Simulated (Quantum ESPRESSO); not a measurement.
# HfTe2 (P-3m1) in Quantum ESPRESSO: single point with PBEsol

Aim: the single point of HfTe2 with PBEsol.

Program: Quantum ESPRESSO 7.5. These are calculated values, not measurements. Logs are shortened: lines on timing, memory, paths and dates and some standing lists are left out, and cuts for length are marked.

### Step 1. The crystal as given

The structure is trigonal, space group P-3m1 (No. 164). Conventional cell: a = 3.992 Å, b = 3.992 Å, c = 7.032 Å, α = 90.00°, β = 90.00°, γ = 120.00°. Hf (site symmetry -3m) is surrounded by 6 Te at 2.89 Å. Around Te (site symmetry 3m) lie 3 Hf at 2.89 Å.

The cell is a database's computed one.

### Step 2. Single point, PBEsol

The input, scf.in:

```
&CONTROL
  calculation = 'scf'
  prefix = 'pwscf'
  outdir = './tmp'
  pseudo_dir = './pseudo'
/
&SYSTEM
  ibrav = 0
  nat = 3
  ntyp = 2
  ecutwfc = 80
  nbnd = 31
  occupations = 'smearing'
  smearing = 'fd'
  degauss = 0.00367493
  force_symmorphic = .true.
/
&ELECTRONS
  conv_thr = 6d-10
  electron_maxstep = 120
  mixing_beta = 0.5
/
ATOMIC_SPECIES
Hf   178.4900 Hf.upf
Te   127.6000 Te.upf
CELL_PARAMETERS angstrom
   3.9924001523    0.0000000000    0.0000000000
  -1.9962000762    3.4575199540    0.0000000000
   0.0000000000    0.0000000000    7.0323627100
ATOMIC_POSITIONS crystal
Hf     0.0000000000    0.0000000000    0.0000000000
Te     0.6666666667    0.3333333333    0.7526993500
Te     0.3333333333    0.6666666667    0.2473006500
K_POINTS automatic
12 12 4 0 0 0
```

The input, nscf.in:

```
&CONTROL
  calculation = 'nscf'
  prefix = 'pwscf'
  outdir = './tmp'
  pseudo_dir = './pseudo'
/
&SYSTEM
  ibrav = 0
  nat = 3
  ntyp = 2
  ecutwfc = 80
  nbnd = 52
  occupations = 'smearing'
  smearing = 'fd'
  degauss = 0.00367493
  force_symmorphic = .true.
/
&ELECTRONS
  conv_thr = 1d-08
  diago_full_acc = .true.
  diago_thr_init = 1d-06
/
ATOMIC_SPECIES
Hf   178.4900 Hf.upf
Te   127.6000 Te.upf
CELL_PARAMETERS angstrom
   3.9924001523    0.0000000000    0.0000000000
  -1.9962000762    3.4575199540    0.0000000000
   0.0000000000    0.0000000000    7.0323627100
ATOMIC_POSITIONS crystal
Hf     0.0000000000    0.0000000000    0.0000000000
Te     0.6666666667    0.3333333333    0.7526993500
Te     0.3333333333    0.6666666667    0.2473006500
K_POINTS automatic
6 6 4 0 0 0
```

Potentials or basis: PseudoDojo 0.4.1 SR PBEsol standard.

Started as:

```
OMP_NUM_THREADS=1 pw.x -in scf.in > scf.out
OMP_NUM_THREADS=1 pw.x -in nscf.in > nscf.out
```

scf.out:

```text
This program is part of the open-source Quantum ESPRESSO suite
     for quantum simulation of materials; please cite
[... 9 lines left out ...]
     --------------------
     sticks:   dense  smooth     PW     G-vecs:    dense   smooth      PW
     Sum        1261    1261    361                63375    63375    9629

     Using Slab Decomposition

     bravais-lattice index     =            0
     lattice parameter (alat)  =       7.5445  a.u.
     unit-cell volume          =     655.0834 (a.u.)^3
     number of atoms/cell      =            3
     number of atomic types    =            2
     number of electrons       =        44.00
     number of Kohn-Sham states=           31
     kinetic-energy cutoff     =      80.0000  Ry
     charge density cutoff     =     320.0000  Ry
     scf convergence threshold =      6.0E-10
     mixing beta               =       0.5000
     number of iterations used =            8  plain     mixing
     Exchange-correlation= PBESOL
                           (   1   4  10   8   0   0   0)

     celldm(1)=   7.544543  celldm(2)=   0.000000  celldm(3)=   0.000000
     celldm(4)=   0.000000  celldm(5)=   0.000000  celldm(6)=   0.000000

     crystal axes: (cart. coord. in units of alat)
               a(1) = (   1.000000   0.000000   0.000000 )
               a(2) = (  -0.500000   0.866025   0.000000 )
               a(3) = (   0.000000   0.000000   1.761437 )

     reciprocal axes: (cart. coord. in units 2 pi/alat)
               b(1) = (  1.000000  0.577350 -0.000000 )
               b(2) = (  0.000000  1.154701  0.000000 )
               b(3) = (  0.000000 -0.000000  0.567718 )

     PseudoPot. # 1 for Hf read from file:
     Hf.upf
     Pseudo is Norm-conserving + core correction, Zval = 12.0
     Generated using ONCVPSP code by D. R. Hamann
     Using radial grid of 1656 points,  8 beta functions with:
                l(1) =   0
                l(2) =   0
                l(3) =   1
                l(4) =   1
                l(5) =   2
                l(6) =   2
                l(7) =   3
                l(8) =   3

     PseudoPot. # 2 for Te read from file:
     Te.upf
     Pseudo is Norm-conserving + core correction, Zval = 16.0
     Generated using ONCVPSP code by D. R. Hamann
     Using radial grid of 1294 points,  6 beta functions with:
                l(1) =   0
                l(2) =   0
                l(3) =   1
                l(4) =   1
                l(5) =   2
                l(6) =   2

     atomic species   valence    mass     pseudopotential
     Hf               12.00   178.49000     Hf( 1.00)
     Te               16.00   127.60000     Te( 1.00)

     12 Sym. Ops., with inversion, found

   Cartesian axes

     site n.     atom                  positions (alat units)
         1        Hf     tau(   1) = (   0.0000000   0.0000000   0.0000000  )
         2        Te     tau(   2) = (   0.5000000   0.2886751   1.3258327  )
         3        Te     tau(   3) = (  -0.0000000   0.5773503   0.4356046  )

     number of k points=    69  Fermi-Dirac smearing, width (Ry)=  0.0037
                       cart. coord. in units 2pi/alat
        k(    1) = (   0.0000000   0.0000000   0.0000000), wk =   0.0034722
        k(    2) = (   0.0000000   0.0000000   0.1419295), wk =   0.0069444
        k(    3) = (   0.0000000   0.0000000  -0.2838591), wk =   0.0034722
        k(    4) = (   0.0000000   0.0962250   0.0000000), wk =   0.0208333
        k(    5) = (   0.0000000   0.0962250   0.1419295), wk =   0.0208333
        k(    6) = (   0.0000000   0.0962250  -0.2838591), wk =   0.0208333
[... 61 lines left out ...]
        k(   68) = (  -0.1666667   0.4811252  -0.1419295), wk =   0.0416667
        k(   69) = (  -0.2500000   0.5292377  -0.1419295), wk =   0.0416667

     Dense  grid:    63375 G-vectors     FFT dimensions: (  45,  45,  75)

     Initial potential from superposition of free atoms

     starting charge      43.9979, renormalised to      44.0000
     Starting wfcs are   28 randomized atomic wfcs +    3 random wfcs

     Self-consistent Calculation

     iteration #  1     ecut=    80.00 Ry     beta= 0.50
     Davidson diagonalization with overlap
     ethr =  1.00E-02,  avg # of iterations =  5.4

     Threshold (ethr) on eigenvalues was too large:
     Diagonalizing with lowered threshold

     Davidson diagonalization with overlap
     ethr =  1.66E-04,  avg # of iterations =  4.4

     total energy              =    -531.64077301 Ry
     estimated scf accuracy    <       0.07352806 Ry

     iteration #  2     ecut=    80.00 Ry     beta= 0.50
     Davidson diagonalization with overlap
     ethr =  1.67E-04,  avg # of iterations =  2.0

     total energy              =    -531.64308678 Ry
     estimated scf accuracy    <       0.04331879 Ry

     iteration #  3     ecut=    80.00 Ry     beta= 0.50
     Davidson diagonalization with overlap
     ethr =  9.85E-05,  avg # of iterations =  2.1

     total energy              =    -531.65242812 Ry
     estimated scf accuracy    <       0.02220668 Ry

     iteration #  4     ecut=    80.00 Ry     beta= 0.50
     Davidson diagonalization with overlap
     ethr =  5.05E-05,  avg # of iterations =  1.4

     total energy              =    -531.65521085 Ry
     estimated scf accuracy    <       0.00056880 Ry

     iteration #  5     ecut=    80.00 Ry     beta= 0.50
     Davidson diagonalization with overlap
     ethr =  1.29E-06,  avg # of iterations =  6.3
[... 8 lines left out ...]
     total energy              =    -531.65526764 Ry
     estimated scf accuracy    <       0.00000586 Ry

     iteration #  7     ecut=    80.00 Ry     beta= 0.50
     Davidson diagonalization with overlap
     ethr =  1.33E-08,  avg # of iterations =  2.0

     total energy              =    -531.65526849 Ry
     estimated scf accuracy    <       0.00000005 Ry

     iteration #  8     ecut=    80.00 Ry     beta= 0.50
     Davidson diagonalization with overlap
     ethr =  1.20E-10,  avg # of iterations =  4.0

     total energy              =    -531.65526852 Ry
     estimated scf accuracy    <       0.00000002 Ry

     iteration #  9     ecut=    80.00 Ry     beta= 0.50
     Davidson diagonalization with overlap
     ethr =  4.71E-11,  avg # of iterations =  2.0

     End of self-consistent calculation

          k = 0.0000 0.0000 0.0000 (  7933 PWs)   bands (ev):

   -53.9763 -27.3448 -27.3448 -27.3415 -27.3415 -27.3233 -27.3233 -27.3222
   -27.3222 -27.3126 -27.3116 -22.5438 -22.5363 -22.5363  -3.0786  -1.7972
     4.0644   6.8258   6.8258   8.8011   9.3266   9.3266   9.8592   9.8854
     9.8854  13.0073  13.0073  13.0114  13.3337  16.2934  16.2934

          k = 0.0000 0.0000 0.1419 (  7934 PWs)   bands (ev):

   -53.9763 -27.3450 -27.3450 -27.3413 -27.3413 -27.3232 -27.3232 -27.3223
   -27.3223 -27.3124 -27.3117 -22.5438 -22.5363 -22.5363  -2.9988  -1.9403
     4.4674   6.8426   6.8426   7.7619   9.2606   9.2606   9.8784   9.8784
    10.2110  13.1643  13.1643  13.4070  13.8963  16.3099  16.3099

          k = 0.0000 0.0000-0.2839 (  7910 PWs)   bands (ev):

   -53.9763 -27.3452 -27.3452 -27.3412 -27.3412 -27.3231 -27.3231 -27.3224
   -27.3224 -27.3122 -27.3120 -22.5438 -22.5363 -22.5363  -2.8950  -2.1042
     5.0780   6.7938   6.8598   6.8598   9.1967   9.1967   9.8711   9.8711
    10.3334  13.3329  13.3329  13.5498  14.9482  16.2824  16.2824

          k = 0.0000 0.0962 0.0000 (  7951 PWs)   bands (ev):

   -53.9763 -27.3446 -27.3446 -27.3417 -27.3412 -27.3236 -27.3234 -27.3222
   -27.3221 -27.3124 -27.3114 -22.5425 -22.5409 -22.5373  -3.0084  -1.7798
     4.1536   6.6387   6.8495   8.5286   8.8398   8.9457   9.8128  10.2376
    10.2543  12.5921  12.9592  13.4640  14.0012  16.0807  16.5714

          k = 0.0000 0.0962 0.1419 (  7932 PWs)   bands (ev):
[... 76 lines left out ...]
          k = 0.0000 0.4811 0.0000 (  7914 PWs)   bands (ev):

   -53.9751 -27.3451 -27.3417 -27.3414 -27.3380 -27.3246 -27.3238 -27.3235
   -27.3210 -27.3102 -27.3094 -22.6003 -22.5497 -22.5245  -1.8403  -1.5576
     4.2370   5.5943   6.0392   6.8499   7.0626   7.7637   9.1560  11.2773
    11.4181  12.3870  13.5482  13.9163  14.5817  15.7990  16.3065

          k = 0.0000 0.4811 0.1419 (  7908 PWs)   bands (ev):

   -53.9751 -27.3451 -27.3414 -27.3413 -27.3383 -27.3245 -27.3237 -27.3236
   -27.3212 -27.3100 -27.3094 -22.6003 -22.5497 -22.5245  -1.8747  -1.5099
     4.1362   5.2787   6.2466   6.7660   7.6331   7.9070   9.0338  11.2825
    11.3593  12.5512  13.2026  13.3773  13.5997  16.1359  16.8717

          k = 0.0000 0.4811-0.2839 (  7920 PWs)   bands (ev):

   -53.9751 -27.3453 -27.3413 -27.3413 -27.3383 -27.3247 -27.3235 -27.3234
   -27.3215 -27.3099 -27.3095 -22.6003 -22.5497 -22.5245  -1.8295  -1.5606
     4.1555   5.1242   6.5072   6.7324   7.5835   7.9683   8.9865  11.3030
    11.3928  12.6907  13.0111  13.2137  13.6821  15.0435  17.4783

          k = 0.0000-0.5774 0.0000 (  7912 PWs)   bands (ev):

   -53.9750 -27.3454 -27.3415 -27.3411 -27.3378 -27.3243 -27.3240 -27.3237
   -27.3210 -27.3100 -27.3093 -22.6049 -22.5507 -22.5231  -1.7034  -1.5541
     4.0009   5.5603   6.4120   6.6866   6.8179   7.7451   9.1199  11.3303
    11.3374  12.3846  13.6207  13.6518  14.8838  15.9214  16.1009

          k = 0.0000-0.5774 0.1419 (  7918 PWs)   bands (ev):

   -53.9750 -27.3455 -27.3412 -27.3411 -27.3380 -27.3245 -27.3238 -27.3236
   -27.3212 -27.3099 -27.3093 -22.6049 -22.5507 -22.5232  -1.7467  -1.5013
     3.9661   5.2861   6.4064   6.7479   7.2208   7.8645   9.0622  11.3309
    11.3363  12.3584  13.3015  13.6761  14.0598  15.4464  16.6691

          k = 0.0000-0.5774-0.2839 (  7932 PWs)   bands (ev):

   -53.9750 -27.3456 -27.3410 -27.3410 -27.3382 -27.3247 -27.3238 -27.3234
   -27.3214 -27.3097 -27.3093 -22.6049 -22.5507 -22.5232  -1.7763  -1.4622
     3.9307   5.0990   6.4478   6.6895   7.6905   7.9748   8.9255  11.3349
    11.3413  12.7276  12.8660  13.0429  14.2631  14.4155  17.2914

          k = 0.0833 0.1443 0.0000 (  7929 PWs)   bands (ev):

   -53.9761 -27.3442 -27.3442 -27.3421 -27.3408 -27.3239 -27.3236 -27.3221
   -27.3219 -27.3121 -27.3111 -22.5493 -22.5405 -22.5387  -2.8722  -1.7470
     4.3274   6.3643   6.8711   7.7329   8.4071   8.8139   9.8362  10.4190
    10.5829  12.5855  12.7269  14.1685  14.6809  15.9012  16.8973

          k = 0.0833 0.1443 0.1419 (  7921 PWs)   bands (ev):

   -53.9761 -27.3444 -27.3442 -27.3420 -27.3407 -27.3238 -27.3235 -27.3222
   -27.3221 -27.3120 -27.3112 -22.5493 -22.5405 -22.5387  -2.7947  -1.8751
     4.6814   6.2755   6.8779   7.6555   8.1341   8.4190   9.9813  10.3930
    10.9363  12.4077  12.8560  14.4896  14.8728  15.8468  16.6312

          k = 0.0833 0.1443-0.2839 (  7916 PWs)   bands (ev):

   -53.9761 -27.3444 -27.3444 -27.3419 -27.3406 -27.3237 -27.3233 -27.3223
   -27.3222 -27.3117 -27.3114 -22.5493 -22.5406 -22.5387  -2.6916  -2.0267
     5.2677   5.9333   6.8882   7.5583   7.7239   8.3594  10.0214  10.3982
    11.1986  12.3702  12.8619  14.6944  15.2373  15.8150  16.2869

          k = 0.0833 0.2406 0.0000 (  7901 PWs)   bands (ev):

   -53.9758 -27.3438 -27.3433 -27.3424 -27.3401 -27.3243 -27.3237 -27.3222
   -27.3217 -27.3115 -27.3106 -22.5636 -22.5433 -22.5352  -2.6179  -1.6894
     4.6511   5.9977   6.6381   6.9389   7.9004   8.5189   9.7398  10.6495
    10.9428  12.5127  13.0053  14.7413  15.1873  15.8454  16.4828
[... 288 lines left out ...]
          k =-0.1667 0.3849-0.1419 (  7916 PWs)   bands (ev):

   -53.9752 -27.3444 -27.3417 -27.3412 -27.3393 -27.3248 -27.3235 -27.3228
   -27.3218 -27.3103 -27.3097 -22.5874 -22.5552 -22.5264  -1.9446  -1.6498
     4.9559   5.2732   6.2462   6.5883   6.9133   7.5193  10.1808  10.5736
    11.4402  12.2676  13.5765  14.3007  14.9113  16.0671  16.6202

          k =-0.1667 0.4811-0.1419 (  7916 PWs)   bands (ev):

   -53.9750 -27.3447 -27.3414 -27.3404 -27.3390 -27.3247 -27.3236 -27.3232
   -27.3217 -27.3099 -27.3094 -22.5956 -22.5599 -22.5233  -1.6690  -1.6019
     4.4593   5.3109   6.3181   6.5608   6.7640   7.1422  10.1016  10.8910
    11.3315  12.3953  13.3891  14.0420  14.8505  15.9516  16.2206

          k =-0.2500 0.5292-0.1419 (  7920 PWs)   bands (ev):

   -53.9749 -27.3443 -27.3410 -27.3399 -27.3394 -27.3244 -27.3239 -27.3232
   -27.3221 -27.3096 -27.3093 -22.5916 -22.5713 -22.5215  -1.5470  -1.5277
     4.5501   5.3010   5.7043   6.4837   6.8487   6.9391  10.3605  10.8935
    11.2617  12.4166  13.2611  13.7540  15.2248  15.9886  16.7621

     the Fermi energy is     9.0038 ev

!    total energy              =    -531.65526852 Ry
     estimated scf accuracy    <          3.8E-10 Ry
     smearing contrib. (-TS)   =      -0.00040182 Ry
     internal energy E=F+TS    =    -531.65486670 Ry

     The total energy is F=E-TS. E is the sum of the following terms:
     one-electron contribution =    -254.53859432 Ry
     hartree contribution      =     139.89199962 Ry
     xc contribution           =    -125.78426834 Ry
     ewald contribution        =    -291.22400366 Ry

     convergence has been achieved in   9 iterations

=------------------------------------------------------------------------------=
   JOB DONE.
=------------------------------------------------------------------------------=
```

Run time: 4.5 min. Hardware: 1 thread of Arm Neoverse V2, shared host; peak memory 0.34 GiB.

What came out:

```
Band gap on the k mesh, mean-field level : none (metal or under the smearing width)
```

 The run has no spin-orbit coupling, so splittings on Hf, Te are missing.
